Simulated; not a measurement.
Crystal: Ca3BiN.

```xyz
5
Lattice="4.8884 0.0000 0.0000 0.0000 4.8884 0.0000 0.0000 0.0000 4.8884" Properties=species:S:1:pos:R:3 pbc="T T T"
Bi    0.0000    0.0000    0.0000
Ca    2.4442    2.4442    0.0000
Ca    2.4442    0.0000    2.4442
Ca    0.0000    2.4442    2.4442
N     2.4442    2.4442    2.4442
```

```yaml
Program: an electronic-structure code
Task: single point
Functional: PBE
Potentials_or_basis: built-in PAW
Cutoff: "420 eV (not typed: the program's choice for these potentials)"
k_mesh: 6 × 6 × 6
Occupations: fermi-dirac, width 0.05 eV
Spin: no spin polarisation
```

On this cell: pressure 0.8 GPa; largest force zero by symmetry; band gap on the k mesh 0.37 eV, direct.

The same run follows on a disturbed copy (atoms moved at random, drawn with an rms of 0.05 Å):

```
Bi Ca N
1.0
     4.88840    0.00000    0.00000
     0.00000    4.88840    0.00000
     0.00000    0.00000    4.88840
Bi Ca N
1 3 1
Direct
  0.99531 0.01019 0.00462
  0.50002 0.50002 0.99112
  0.48946 0.99845 0.50790
  0.99958 0.49061 0.49746
  0.49987 0.49845 0.50425
```

Question: What does the disturbed cell give?

Answer: The energy moves by +5.3 meV/atom; pressure 0.9 GPa; largest force 0.356 eV/Å; band gap on the k mesh 0.40 eV, direct.

Forces in eV/Å, atoms in the order of the input:
```
Bi   0.025 -0.211 -0.045
Ca  -0.004  0.040  0.353
Ca   0.166 -0.048 -0.194
Ca  -0.113  0.193 -0.025
N   -0.074  0.025 -0.089
```

Stress tensor (GPa, compression positive):
```
 0.79 -0.03  0.02
-0.03  0.88  0.04
 0.02  0.04  1.01
```

Caveats: spin-orbit coupling is left out, which as a rule narrows the gap of such compounds by several tenths of an eV.

A k mesh can miss the band edges.

Run times: of two timed runs behind this (PBE single point; inputs of 5 atoms), the shorter took 3.3 s of wall time and the longer 18 s, on 2 threads of Intel Xeon at 2.7 GHz. Launch command: `dft run input.yaml --threads 2 --pin off --max-ram 5120MiB --backend cpu --events-out ev --progress --plain --runs-dir out`. The hosts were shared, and the program was a development build.
